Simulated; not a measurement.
# HfS: properties at the relaxed cell

The task here is to estimate one member of a computed series from the others.

Method: DFT PBE, scalar-relativistic, plane waves, PAW.

1 further run of the same task is left out (set aside as unsound or not needed).

**The starting structure**

The structure is hexagonal, space group P-6m2 (No. 187). The conventional cell has a = 3.399 Å, b = 3.399 Å, c = 3.451 Å, α = 90.00°, β = 90.00°, γ = 120.00°. Hf (site symmetry -6m2) has 6 S at 2.61 Å as nearest neighbours. S (site symmetry -6m2) has 6 Hf at 2.61 Å as nearest neighbours.

As a file:

```cif
data_structure
_symmetry_space_group_name_H-M 'P 1'
_symmetry_Int_Tables_number 1
_cell_length_a 3.3986
_cell_length_b 3.3986
_cell_length_c 3.4512
_cell_angle_alpha 90.000
_cell_angle_beta 90.000
_cell_angle_gamma 120.000
_cell_volume 34.52
loop_
_atom_site_label
_atom_site_type_symbol
_atom_site_fract_x
_atom_site_fract_y
_atom_site_fract_z
_atom_site_occupancy
Hf1 Hf 0.00000 0.00000 0.00000 1
S1 S 0.66667 0.33333 0.50000 1
```

It goes back to an entry of the Materials Project, which need not be the stable form.

This cell was relaxed beforehand with the same method: volume 17.26 Å³/atom, gap on the mesh none (metal).

The first run:

The input, input.yaml:

```yaml
crystal:
  lattice:
    - [3.3985585984, 0.0, 0.0]
    - [-1.6992792992, 2.9432380824, 0.0]
    - [0.0, 0.0, 3.451181404]
  atoms:
    - { symbol: Hf, position: [0.0, 0.0, 0.0] }
    - { symbol: S, position: [0.6666666667, 0.3333333333, 0.5] }
basis:
  ecutwfc: 420
kpoints:
  mp_grid: { grid: [12, 12, 12] }
  band_path:
    path:
      - [[0.0, 0.0, 0.0], [0.5, 0.0, 0.0], [0.33333333, 0.33333333, 0.0], [0.0, 0.0, 0.0], [0.0, 0.0, 0.5], [0.5, 0.0, 0.5], [0.33333333, 0.33333333, 0.5], [0.0, 0.0, 0.5]]
      - [[0.5, 0.0, 0.5], [0.5, 0.0, 0.0]]
      - [[0.33333333, 0.33333333, 0.5], [0.33333333, 0.33333333, 0.0]]
    npoints: 14
hamiltonian:
  xc: pbe
scf:
  occupations: { method: gaussian, width: 0.1 }
  n_extra_bands: 6
output:
  forces: true
  stress: true
  eigenvalues: true
  populations: true
  dos: { projected: true, de: 0.02, nscf_kmesh: { grid: [18, 18, 18] } }
  bader: true
  write_density: true
  write_potential: true
  elf: true
  volumetric_format: npy
```

Launch:

```
$ dft run input.yaml --threads 1 --pin off --max-ram 2560MiB --backend cpu --events-out ev --progress --plain --runs-dir out
```

Steps of the session up to this table: Bands, states and charges; Point at V/V0 = 0.97; Point at V/V0 = 1.03; Volume × 0.94; Volume × 1.06.

One of the session's tables, all rows but one given; the rest of the session is left out.

```
volume (Å³/atom)  energy above the lowest point (meV/atom)  pressure (GPa)
          16.225                                      32.3           10.52
          16.743                                         ?               ?
          17.261                                       0.0            0.00
          17.779                                       6.9           -4.15
          18.296                                      26.2           -7.68
```

Q: Estimate the row for volume (Å³/atom) = 16.743 from the others.

Worked estimate for «energy above the lowest point (meV/atom)». A straight line through the neighbours (16.225, 32.3) and (17.261, 0.0) gives 32.3 + (0.0 − 32.3) × (16.743 − 16.225) / (17.261 − 16.225) = 16.2; a parabola fitted to 3 rows on both sides gives 8.5.

As computed: energy above the lowest point (meV/atom): 7.6; pressure (GPa): 4.85. In «energy above the lowest point (meV/atom)» the line misses by +8.6 and the parabola by +0.9.

Wall times with 2 atoms in the input, where recorded: PBE single point, 21 s on one thread of Intel Xeon 6975P-C (Granite Rapids); PBE fixed-volume relaxation (4 runs), 33 to 45 s each on one thread of Intel Xeon at 2.7 GHz; PBE cell relaxation, 92 s on one thread of AMD EPYC 7571. The times give a sense of scale, and aren't a controlled comparison. The hosts were shared, and the program was a development build.
